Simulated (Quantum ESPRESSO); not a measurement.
CrTe2:

```
Te Cr
1.0
     3.86326    0.00000    0.00000
    -1.93163    3.34568    0.00000
     0.00000    0.00000    6.19955
Te Cr
2 1
Cartesian
  1.9316 1.1152 4.6365
  0.0000 2.2305 1.5631
  0.0000 0.0000 3.0998
```

The cell is a database's computed one.

Base run:

```yaml
Program: Quantum ESPRESSO 7.5
Functional: LDA
Potentials_or_basis: GBRV 1.5 LDA
Cutoff: 612 eV
Density_cutoff: 4898 eV
k_mesh: 8 × 8 × 5
Occupations: fermi-dirac, width 0.05 eV
Spin: collinear spin, ferromagnetic start
Starting_moments: "[0.0, 0.0, 3.0] μB"
```

Its results: band gap on the k mesh none (metal or under the smearing width); pressure -5.5 GPa; net moment 2.48 μB per cell; site moments Te -0.13; Cr +2.66 μB; largest force 0.337 eV/Å.

Problem. The run is repeated on the same cell with these changes: functional from LDA to PBEsol; potentials or basis from GBRV 1.5 LDA to GBRV 1.5 PBEsol. What comes out?

Solution. Band gap on the k mesh none (metal or under the smearing width); pressure -3.4 GPa; net moment 2.52 μB per cell; site moments Te -0.15; Cr +2.76 μB; largest force 0.151 eV/Å.

Caveats: spin-orbit coupling is left out, which moves the levels of the heavy elements; a cell with one magnetic atom can't hold antiferromagnetic order, which such compounds often take; this functional lacks dispersion, which binds the layers, so the pressure and a relaxed spacing across them are unreliable (some runs).

Wall time of the runs with 3 atoms in the input: LDA band structure, 86 s; PBEsol band structure, 94 s. They ran on 2 MPI ranks of Arm Neoverse V2. This isn't a like-for-like benchmark. The hosts were shared with other jobs.
